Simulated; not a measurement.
Input and command of a plane-wave DFT calculation:

```yaml
crystal:
  lattice:
    - [4.2536420676, 0.0, 0.0]
    - [-2.1268210338, 3.6837620891, 0.0]
    - [0.0, 0.0, 5.116937]
  atoms:
    - { symbol: Ca, position: [0.3333333333, 0.6666666667, 0.0] }
    - { symbol: Ga, position: [0.0, 0.0, 0.6164] }
    - { symbol: Sn, position: [0.6666666667, 0.3333333333, 0.4465] }
    - { symbol: H, position: [0.0, 0.0, 0.964] }
basis:
  ecutwfc: 500
kpoints:
  mp_grid: { grid: [12, 12, 8] }
hamiltonian:
  xc: r2scan
scf:
  occupations: { method: gaussian, width: 0.05 }
output:
  forces: true
  stress: true
  eigenvalues: true
```

```bash
dft run input.yaml --threads 1 --pin off --max-ram 2560MiB --backend cpu --events-out ev --progress --plain --runs-dir out
```

Processor: Oxide Virtual Turin-like Processor (Zen 5), 1 thread, on a host shared with other jobs.

Q: Estimate time, memory and problem size.

A: About 44 s on 1 thread of Oxide Virtual Turin-like Processor (Zen 5), with other jobs on the host, peak memory 0.68 GiB. It solves 23 bands at 131 k points (the mesh reduced by symmetry) with about 2041 plane waves, in 9 SCF iterations.
